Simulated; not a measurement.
# Ta2S: properties at the relaxed cell

An exercise on one series of results from a longer session: the logs are not shown, and one member is left open.

Method: DFT PBE, scalar-relativistic, plane waves, PAW.

## Starting point

Symmetry: Pbcm, No. 57, orthorhombic system. The conventional cell has a = 7.415 Å, b = 5.622 Å, c = 15.328 Å, α = 90.00°, β = 90.00°, γ = 90.00°. Around Ta (site symmetry 1) lie 3 S at 2.46 to 2.62 Å. Ta (site symmetry m) has 2 S at 2.45 Å as nearest neighbours. Ta (site symmetry m) is surrounded by 12 Ta at 2.81 to 2.99 Å. Ta (site symmetry 1) is surrounded by 3 S at 2.46 to 2.59 Å. Around S (site symmetry 1) lie 4 Ta at 2.45 to 2.52 Å. Around S (site symmetry 2) lie 6 Ta at 2.51 to 2.62 Å.

Coordinates:

```
CELL_PARAMETERS angstrom
7.41502 0.00000 0.00000
0.00000 5.62225 0.00000
0.00000 0.00000 15.32845
ATOMIC_POSITIONS crystal
Ta 0.28267 0.39521 0.15448
Ta 0.71733 0.60479 0.65448
Ta 0.28267 0.10479 0.84552
Ta 0.71733 0.89521 0.34552
Ta 0.71733 0.60479 0.84552
Ta 0.28267 0.39521 0.34552
Ta 0.71733 0.89521 0.15448
Ta 0.28267 0.10479 0.65448
Ta 0.35129 0.87220 0.25000
Ta 0.64871 0.12780 0.75000
Ta 0.35129 0.62780 0.75000
Ta 0.64871 0.37220 0.25000
Ta 0.99136 0.63280 0.25000
Ta 0.00864 0.36720 0.75000
Ta 0.99136 0.86720 0.75000
Ta 0.00864 0.13280 0.25000
Ta 0.09578 0.89536 0.09074
Ta 0.90422 0.10464 0.59074
Ta 0.09578 0.60464 0.90926
Ta 0.90422 0.39536 0.40926
Ta 0.90422 0.10464 0.90926
Ta 0.09578 0.89536 0.40926
Ta 0.90422 0.39536 0.09074
Ta 0.09578 0.60464 0.59074
S 0.41291 0.76669 0.09775
S 0.58709 0.23331 0.59775
S 0.41291 0.73331 0.90225
S 0.58709 0.26669 0.40225
S 0.58709 0.23331 0.90225
S 0.41291 0.76669 0.40225
S 0.58709 0.26669 0.09775
S 0.41291 0.73331 0.59775
S 0.17800 0.25000 0.00000
S 0.82200 0.75000 0.50000
S 0.82200 0.75000 0.00000
S 0.17800 0.25000 0.50000
```

This cell was relaxed beforehand with the same method: volume 17.75 Å³/atom, gap on the mesh none (metal).

Set-up of the first run:

File input.yaml:

```yaml
crystal:
  lattice:
    - [7.415019365, 0.0, 0.0]
    - [0.0, 5.6222509439, 0.0]
    - [0.0, 0.0, 15.3284534493]
  atoms:
    - { symbol: Ta, position: [0.2826690836, 0.3952068016, 0.1544793573] }
    - { symbol: Ta, position: [0.7173309164, 0.6047931984, 0.6544793573] }
    - { symbol: Ta, position: [0.2826690836, 0.1047931984, 0.8455206427] }
    - { symbol: Ta, position: [0.7173309164, 0.8952068016, 0.3455206427] }
    - { symbol: Ta, position: [0.7173309164, 0.6047931984, 0.8455206427] }
    - { symbol: Ta, position: [0.2826690836, 0.3952068016, 0.3455206427] }
    - { symbol: Ta, position: [0.7173309164, 0.8952068016, 0.1544793573] }
    - { symbol: Ta, position: [0.2826690836, 0.1047931984, 0.6544793573] }
    - { symbol: Ta, position: [0.3512907991, 0.8721997383, 0.25] }
    - { symbol: Ta, position: [0.6487092009, 0.1278002617, 0.75] }
    - { symbol: Ta, position: [0.3512907991, 0.6278002617, 0.75] }
    - { symbol: Ta, position: [0.6487092009, 0.3721997383, 0.25] }
    - { symbol: Ta, position: [0.9913604072, 0.6328012463, 0.25] }
    - { symbol: Ta, position: [0.0086395928, 0.3671987537, 0.75] }
    - { symbol: Ta, position: [0.9913604072, 0.8671987537, 0.75] }
    - { symbol: Ta, position: [0.0086395928, 0.1328012463, 0.25] }
    - { symbol: Ta, position: [0.0957832138, 0.8953630728, 0.0907386042] }
    - { symbol: Ta, position: [0.9042167862, 0.1046369272, 0.5907386042] }
    - { symbol: Ta, position: [0.0957832138, 0.6046369272, 0.9092613958] }
    - { symbol: Ta, position: [0.9042167862, 0.3953630728, 0.4092613958] }
    - { symbol: Ta, position: [0.9042167862, 0.1046369272, 0.9092613958] }
    - { symbol: Ta, position: [0.0957832138, 0.8953630728, 0.4092613958] }
    - { symbol: Ta, position: [0.9042167862, 0.3953630728, 0.0907386042] }
    - { symbol: Ta, position: [0.0957832138, 0.6046369272, 0.5907386042] }
    - { symbol: S, position: [0.4129103397, 0.7666909455, 0.0977496888] }
    - { symbol: S, position: [0.5870896603, 0.2333090545, 0.5977496888] }
    - { symbol: S, position: [0.4129103397, 0.7333090545, 0.9022503112] }
    - { symbol: S, position: [0.5870896603, 0.2666909455, 0.4022503112] }
    - { symbol: S, position: [0.5870896603, 0.2333090545, 0.9022503112] }
    - { symbol: S, position: [0.4129103397, 0.7666909455, 0.4022503112] }
    - { symbol: S, position: [0.5870896603, 0.2666909455, 0.0977496888] }
    - { symbol: S, position: [0.4129103397, 0.7333090545, 0.5977496888] }
    - { symbol: S, position: [0.1780045471, 0.25, 0.0] }
    - { symbol: S, position: [0.8219954529, 0.75, 0.5] }
    - { symbol: S, position: [0.8219954529, 0.75, 0.0] }
    - { symbol: S, position: [0.1780045471, 0.25, 0.5] }
basis:
  ecutwfc: 420
kpoints:
  mp_grid: { grid: [6, 6, 4] }
hamiltonian:
  xc: pbesol
scf:
  occupations: { method: gaussian, width: 0.1 }
output:
  forces: true
  stress: true
  eigenvalues: true
relax:
  adjacent_minimum: "off"
  f_tol: 0.005
  max_steps: 50
  cell: { stress_tol: 0.05 }
```

Started as:

```bash
> dft run input.yaml --threads 8 --pin off --max-ram 22528MiB --backend cpu --events-out ev --progress --plain --runs-dir out
```

Steps of the session up to this table: The cell under PBEsol; Relaxing with PBE+D3(BJ); The cell under LDA; Relaxing with r2SCAN.

One of the session's tables, all rows but one given; the rest of the session is left out.

| functional | a (Å) | b (Å) | c (Å) | volume (Å³/atom) |
| --- | --- | --- | --- | --- |
| PBE | 7.415 | 5.622 | 15.328 | 17.75 |
| PBEsol | ? | ? | ? | ? |
| PBE+D3(BJ) | 7.348 | 5.558 | 15.110 | 17.14 |
| LDA | 7.289 | 5.519 | 15.011 | 16.77 |
| r2SCAN | 7.388 | 5.615 | 15.256 | 17.58 |

Q: Estimate the row for PBEsol from the others.

The run gave: a (Å): 7.339; b (Å): 5.556; c (Å): 15.121; volume (Å³/atom): 17.13. In the column «a (Å)» it lies between LDA (7.289) and PBE+D3(BJ) (7.348).

The volumes rise in the order LDA, PBEsol, PBE+D3(BJ), r2SCAN, PBE, over 5.8 %. PBE+D3(BJ) comes nearest to the reported cell (-1.2 %), which holds thermal expansion that these runs lack. The runs treat Ta without spin-orbit coupling.

Wall time of the runs with 36 atoms in the input, where recorded: PBE+D3(BJ) cell relaxation, 19 min; PBE cell relaxation, 22 min; LDA cell relaxation, 22 min; PBEsol cell relaxation, 22 min; r2SCAN cell relaxation, 35 min. They ran on 8 threads of Arm Neoverse N1. The times give a sense of scale, and aren't a controlled comparison. The hosts were shared, and the program was a development build.
